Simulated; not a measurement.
# Al2O3 (R3m), symmetry broken, then relaxed

All numbers below come from DFT LDA, scalar-relativistic, plane waves, PAW. Cutoff 420 eV, Γ-centred 12×12×8 k-points, Gaussian smearing of 0.05 eV. No spin polarisation. Energies are free energies at this smearing, counted from the undisturbed cell; pressure is positive in compression.

The undisturbed cell (relaxed at this level; this form isn't the usual structure):

```
Al O
1.0
     1.49411   -2.58787    0.00000
     2.98821    0.00000    0.00000
     1.49411   -0.86262   11.43595
Al O
4 6
Direct
  0.59649 0.59649 0.21053
  0.09649 0.09649 0.71053
  0.84667 0.84667 0.45999
  0.34667 0.34667 0.95999
  0.51407 0.51407 0.45779
  0.01407 0.01407 0.95779
  0.79105 0.79105 0.62684
  0.29105 0.29105 0.12684
  0.90322 0.90322 0.29035
  0.40322 0.40322 0.79035
```

The atoms are displaced (Å, in the unstrained cell):

| atom | ux | uy | uz |
| --- | --- | --- | --- |
| Al1 | -0.238 | 0.363 | -0.205 |
| Al2 | -0.238 | 0.363 | -0.205 |
| Al3 | -0.238 | 0.363 | -0.205 |
| Al4 | -0.238 | 0.363 | -0.205 |
| O5 | 0.158 | -0.242 | 0.137 |
| O6 | 0.158 | -0.242 | 0.137 |
| O7 | 0.158 | -0.242 | 0.137 |
| O8 | 0.158 | -0.242 | 0.137 |
| O9 | 0.158 | -0.242 | 0.137 |
| O10 | 0.158 | -0.242 | 0.137 |

Cell and atoms are then relaxed.

Does the relaxation return to the undisturbed structure?

Yes (up to a choice of domain or origin): same space group and volume, and an energy 0.0 meV/atom from it. The disturbance itself cost 3742.2 meV/atom. The final space group reads R3m (tolerance 0.05 Å) and the volume changes by -0.01 %.

Final structure:

```yaml
crystal:
  lattice:
    - [1.49410, -2.58783, 0.00000]
    - [2.98824, 0.00002, 0.00000]
    - [1.49411, -0.86262, 11.43534]
  atoms:
    - { symbol: Al, position: [0.59649, 0.59648, 0.21053] }
    - { symbol: Al, position: [0.09649, 0.09648, 0.71053] }
    - { symbol: Al, position: [0.84667, 0.84667, 0.45999] }
    - { symbol: Al, position: [0.34667, 0.34667, 0.95999] }
    - { symbol: O, position: [0.51408, 0.51406, 0.45779] }
    - { symbol: O, position: [0.01408, 0.01406, 0.95779] }
    - { symbol: O, position: [0.79105, 0.79107, 0.62683] }
    - { symbol: O, position: [0.29105, 0.29107, 0.12683] }
    - { symbol: O, position: [0.90321, 0.90322, 0.29035] }
    - { symbol: O, position: [0.40321, 0.40322, 0.79035] }
```

The relaxation, step by step (energy from the first step; small jumps at an unchanged geometry come where the plane waves are selected anew for the new cell):

| step | ΔE (meV/atom) | largest force component (eV/Å) | pressure (GPa) |
| --- | --- | --- | --- |
| 1 | 0.0 | 65.607 | 150.11 |
| 2 | -2632.5 | 15.992 | 35.78 |
| 3 | -3100.4 | 8.589 | 15.71 |
| 4 | -3491.7 | 2.997 | 13.53 |
| 5 | -3686.4 | 1.072 | 3.09 |
| 6 | -3732.6 | 0.497 | 0.02 |
| 7 | -3742.2 | 0.081 | -0.18 |
| 8 | -3742.3 | 0.003 | -0.01 |
| 9 | -3742.2 | 0.003 | 0.15 |
| 10 | -3742.2 | 0.001 | -0.01 |
| 11 | -3742.2 | 0.001 | 0.00 |

Frames along the relaxation (Å, eV/Å):

```xyz
10
Lattice="1.494 -2.588 0.000 2.988 0.000 0.000 1.494 -0.863 11.436" Properties=species:S:1:pos:R:3:forces:R:3 pbc="T T T" step=1
Al    2.751   -1.362    2.202   31.533   -8.345   17.956
Al    1.256   -0.500    7.920   31.533   -8.345   17.956
Al    4.245   -2.225    5.055   65.607  -16.023  -17.811
Al    2.751   -1.362   10.773   65.607  -16.023  -17.811
O     3.147   -1.967    5.372  -65.342   15.452   17.655
O     1.653   -1.105   11.090  -65.342   15.452   17.655
O     4.641   -2.830    7.305  -32.178    7.784  -17.771
O     1.653   -1.105    1.587  -32.178    7.784  -17.771
O     4.641   -2.830    3.457    0.380    1.133   -0.029
O     3.147   -1.967    9.175    0.380    1.133   -0.029
10
Lattice="1.582 -2.597 -0.058 3.109 -0.032 -0.001 1.560 -0.621 11.832" Properties=species:S:1:pos:R:3:forces:R:3 pbc="T T T" step=2
Al    2.914   -1.308    2.317   10.980   -3.745    5.516
Al    1.349   -0.304    8.263   10.980   -3.745    5.516
Al    4.517   -2.237    5.137   15.992   -4.935   -2.943
Al    2.951   -1.234   11.082   15.992   -4.935   -2.943
O     3.185   -1.906    5.487  -15.401    4.397    3.705
O     1.619   -0.902   11.432  -15.401    4.397    3.705
O     4.780   -2.633    7.524  -11.678    3.191   -5.927
O     1.655   -1.008    1.638  -11.678    3.191   -5.927
O     4.925   -2.785    3.522    0.107    1.091   -0.351
O     3.360   -1.782    9.467    0.107    1.091   -0.351
10
Lattice="1.630 -2.549 -0.031 3.129 -0.075 0.004 1.603 -0.730 12.040" Properties=species:S:1:pos:R:3:forces:R:3 pbc="T T T" step=3
Al    2.917   -1.319    2.349    5.516   -2.937    3.215
Al    1.339   -0.372    8.382    5.516   -2.937    3.215
Al    4.683   -2.376    5.290    8.589   -3.913   -1.485
Al    3.105   -1.429   11.323    8.589   -3.913   -1.485
O     3.272   -1.967    5.630   -8.181    3.457    1.681
O     1.694   -1.020   11.663   -8.181    3.457    1.681
O     4.749   -2.625    7.657   -5.764    2.213   -2.995
O     1.568   -0.948    1.650   -5.764    2.213   -2.995
O     5.036   -2.787    3.608   -0.160    1.180   -0.416
O     3.458   -1.840    9.641   -0.160    1.180   -0.416
10
Lattice="1.619 -2.521 0.009 3.091 -0.084 0.055 1.779 -0.786 11.589" Properties=species:S:1:pos:R:3:forces:R:3 pbc="T T T" step=4
Al    2.914   -1.429    2.319    2.088   -2.397    1.965
Al    1.448   -0.519    8.082    2.088   -2.397    1.965
Al    4.785   -2.515    5.261    2.997   -2.865    0.119
Al    3.320   -1.605   11.024    2.997   -2.865    0.119
O     3.318   -1.858    5.454   -2.655    2.407    0.374
O     1.853   -0.948   11.218   -2.655    2.407    0.374
O     4.776   -2.566    7.378   -1.992    1.468   -1.885
O     1.532   -0.870    1.552   -1.992    1.468   -1.885
O     5.042   -2.754    3.524   -0.439    1.386   -0.572
O     3.577   -1.844    9.287   -0.439    1.386   -0.572
10
Lattice="1.577 -2.598 0.032 3.021 -0.077 0.039 1.681 -0.950 11.546" Properties=species:S:1:pos:R:3:forces:R:3 pbc="T T T" step=5
Al    2.900   -1.668    2.396    1.072   -0.679    0.517
Al    1.441   -0.805    8.133    1.072   -0.679    0.517
Al    4.688   -2.729    5.306    0.653    0.062    0.230
Al    3.229   -1.867   11.044    0.653    0.062    0.230
O     3.216   -1.849    5.388   -0.483   -0.131   -0.006
O     1.757   -0.986   11.125   -0.483   -0.131   -0.006
O     4.663   -2.709    7.314   -0.735    0.491   -0.367
O     1.524   -0.896    1.506   -0.735    0.491   -0.367
O     4.762   -2.756    3.472   -0.509    0.256   -0.374
O     3.304   -1.893    9.209   -0.509    0.256   -0.374
10
Lattice="1.495 -2.590 0.000 2.989 0.000 0.000 1.495 -0.862 11.421" Properties=species:S:1:pos:R:3:forces:R:3 pbc="T T T" step=7
Al    2.989   -1.726    2.403    0.003   -0.006    0.081
Al    1.494   -0.862    8.114    0.003   -0.006    0.081
Al    4.485   -2.590    5.254    0.000    0.003   -0.040
Al    2.990   -1.726   10.965    0.000    0.003   -0.040
O     2.991   -1.726    5.227   -0.006   -0.005    0.042
O     1.496   -0.862   10.938   -0.006   -0.005    0.042
O     4.484   -2.591    7.161   -0.003    0.009   -0.039
O     1.495   -0.864    1.450   -0.003    0.009   -0.039
O     4.484   -2.590    3.317    0.006   -0.001   -0.045
O     2.989   -1.726    9.028    0.006   -0.001   -0.045
10
Lattice="1.494 -2.588 0.000 2.988 0.000 0.000 1.494 -0.862 11.430" Properties=species:S:1:pos:R:3:forces:R:3 pbc="T T T" step=8
Al    2.988   -1.725    2.406    0.001    0.001    0.003
Al    1.494   -0.863    8.121    0.001    0.001    0.003
Al    4.482   -2.587    5.258    0.001    0.000   -0.003
Al    2.988   -1.725   10.973    0.001    0.000   -0.003
O     2.988   -1.725    5.232   -0.001    0.000    0.001
O     1.494   -0.862   10.947   -0.001    0.000    0.001
O     4.482   -2.587    7.165   -0.001   -0.001   -0.001
O     1.494   -0.862    1.450   -0.001   -0.001   -0.001
O     4.482   -2.587    3.319   -0.001   -0.001    0.000
O     2.988   -1.725    9.034   -0.001   -0.001    0.000
10
Lattice="1.494 -2.588 0.000 2.988 0.000 0.000 1.494 -0.862 11.430" Properties=species:S:1:pos:R:3:forces:R:3 pbc="T T T" step=9
Al    2.988   -1.725    2.406    0.001    0.001    0.002
Al    1.494   -0.863    8.121    0.001    0.001    0.002
Al    4.482   -2.587    5.258    0.001    0.000   -0.003
Al    2.988   -1.725   10.973    0.001    0.000   -0.003
O     2.988   -1.725    5.232   -0.001    0.000    0.001
O     1.494   -0.862   10.947   -0.001    0.000    0.001
O     4.482   -2.587    7.165   -0.001   -0.001   -0.001
O     1.494   -0.862    1.450   -0.001   -0.001   -0.001
O     4.482   -2.587    3.319   -0.001   -0.001    0.000
O     2.988   -1.725    9.034   -0.001   -0.001    0.000
10
Lattice="1.494 -2.588 0.000 2.988 0.000 0.000 1.494 -0.863 11.435" Properties=species:S:1:pos:R:3:forces:R:3 pbc="T T T" step=10
Al    2.988   -1.725    2.408    0.000    0.000    0.000
Al    1.494   -0.863    8.125    0.000    0.000    0.000
Al    4.482   -2.588    5.260    0.000    0.000    0.000
Al    2.988   -1.725   10.978    0.000    0.000    0.000
O     2.988   -1.725    5.235    0.000    0.000    0.000
O     1.494   -0.863   10.953    0.000    0.000    0.000
O     4.482   -2.588    7.168    0.000    0.000    0.001
O     1.494   -0.863    1.450    0.000    0.000    0.001
O     4.482   -2.588    3.320    0.000    0.000    0.000
O     2.988   -1.725    9.038    0.000    0.000    0.000
10
Lattice="1.494 -2.588 0.000 2.988 0.000 0.000 1.494 -0.863 11.435" Properties=species:S:1:pos:R:3:forces:R:3 pbc="T T T" step=11
Al    2.988   -1.725    2.408    0.000    0.000    0.000
Al    1.494   -0.863    8.125    0.000    0.000    0.000
Al    4.482   -2.588    5.260    0.000    0.000    0.000
Al    2.988   -1.725   10.978    0.000    0.000    0.000
O     2.988   -1.725    5.235    0.000    0.000    0.000
O     1.494   -0.863   10.953    0.000    0.000    0.000
O     4.482   -2.588    7.168    0.000    0.000    0.001
O     1.494   -0.863    1.450    0.000    0.000    0.001
O     4.482   -2.588    3.320    0.000    0.000    0.000
O     2.988   -1.725    9.038    0.000    0.000    0.000
```

Cost: 3 runs of about 20 core-minutes in all, on Oxide Virtual Turin-like Processor (Zen 5) (shared hosts).